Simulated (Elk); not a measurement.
**Polar Kerr spectrum of Eu (Im-3m)**

```
Eu
1.0
    -2.30300    2.30300    2.30300
     2.30300   -2.30300    2.30300
     2.30300    2.30300   -2.30300
Eu
1
Direct
  0.00000 0.00000 0.00000
```

The geometry is a structure as deposited in COD, held fixed and not relaxed.

Functional, mesh and filling: LDA, 9×9×9 k mesh, Fermi–Dirac smearing of 0.05 eV. Elk is version 11.2.3 with local patches, all-electron APW+lo. Site moments are integrated in spheres about the atoms. Seed fields start moments on Eu↑.

Spin–orbit coupling is on, with moments along z. The ground state is converged again, to looser thresholds, on a 13×13×13 mesh, where the moments are read and the optical conductivity of independent particles is summed with a Lorentzian width of 0.5 eV and a Drude term of the same width. θ + iε = −σxy/(σxx √(1 + 4πiσxx/ω)) for light along z, polarised along x, and the spin magnetisation along +z, which has the majority spins' angular momentum along −z.

| ħω (eV) | rotation θ (°) | ellipticity ε (°) | Re σxx (10¹⁵ s⁻¹) | ω Im σxy (10³⁰ s⁻²) |
| --- | --- | --- | --- | --- |
| 0.40 | -0.197 | +0.132 | 3.45 | +0.045 |
| 0.60 | -0.296 | +0.096 | 3.10 | +0.085 |
| 0.80 | -0.343 | -0.002 | 2.96 | +0.118 |
| 1.00 | -0.310 | -0.097 | 2.94 | +0.132 |
| 1.20 | -0.240 | -0.140 | 2.95 | +0.124 |
| 1.40 | -0.176 | -0.138 | 2.93 | +0.103 |
| 1.60 | -0.134 | -0.113 | 2.86 | +0.080 |
| 1.80 | -0.110 | -0.083 | 2.75 | +0.064 |
| 2.00 | -0.098 | -0.053 | 2.60 | +0.055 |
| 2.20 | -0.092 | -0.026 | 2.40 | +0.049 |
| 2.39 | -0.087 | +0.005 | 2.16 | +0.045 |
| 2.59 | -0.090 | +0.045 | 1.96 | +0.048 |
| 2.79 | -0.104 | +0.093 | 1.81 | +0.057 |
| 2.99 | -0.144 | +0.152 | 1.69 | +0.078 |
| 3.19 | -0.229 | +0.197 | 1.60 | +0.113 |
| 3.39 | -0.331 | +0.188 | 1.53 | +0.148 |
| 3.59 | -0.411 | +0.146 | 1.48 | +0.169 |
| 3.79 | -0.479 | +0.089 | 1.43 | +0.184 |
| 3.99 | -0.528 | +0.008 | 1.39 | +0.192 |
| 4.19 | -0.543 | -0.080 | 1.36 | +0.187 |
| 4.39 | -0.529 | -0.158 | 1.32 | +0.172 |
| 4.59 | -0.494 | -0.213 | 1.28 | +0.152 |
| 4.79 | -0.461 | -0.237 | 1.25 | +0.136 |
| 4.99 | -0.443 | -0.240 | 1.21 | +0.127 |
| 5.19 | -0.451 | -0.234 | 1.17 | +0.126 |
| 5.39 | -0.494 | -0.233 | 1.13 | +0.138 |
| 5.59 | -0.576 | -0.268 | 1.11 | +0.159 |
| 5.79 | -0.662 | -0.378 | 1.08 | +0.172 |
| 5.99 | -0.689 | -0.559 | 1.04 | +0.158 |
| 6.19 | -0.610 | -0.751 | 1.00 | +0.107 |
| 6.39 | -0.447 | -0.874 | 0.95 | +0.038 |
| 6.59 | -0.279 | -0.902 | 0.90 | -0.022 |
| 6.78 | -0.153 | -0.884 | 0.83 | -0.065 |
| 6.98 | -0.046 | -0.845 | 0.75 | -0.092 |

What spin and orbital moments go with this spectrum?

Site moments (μB): Eu 6.91. Cell moment 7.30 μB. Orbital moments in the spheres (μB, signed like the spin moments): Eu -0.052.

Elk makes no search for lower states. An unnamed-code run of the same cell ends with similar spin moments, but no second code checked the orbital moments or the optical spectrum, which moves with the basis, the empty states and the mesh. Without U a semilocal functional puts the f levels too near the Fermi level, which can change moments and the order of magnetic states; site and cell moments are spin moments. With open f shells a run can end in a state that isn't the lowest. Elk adds the coupling by second variation, which makes splittings of heavy p states low. The magnetic state is the one that this cell and start allow. It needn't be the compound's measured order, which may need a larger cell or be absent.

The Elk run behind this took 90 s of wall time on 2 threads of Arm Neoverse V2. Command: `OMP_NUM_THREADS=2 elk`. The host was shared with other jobs, which can slow a run.
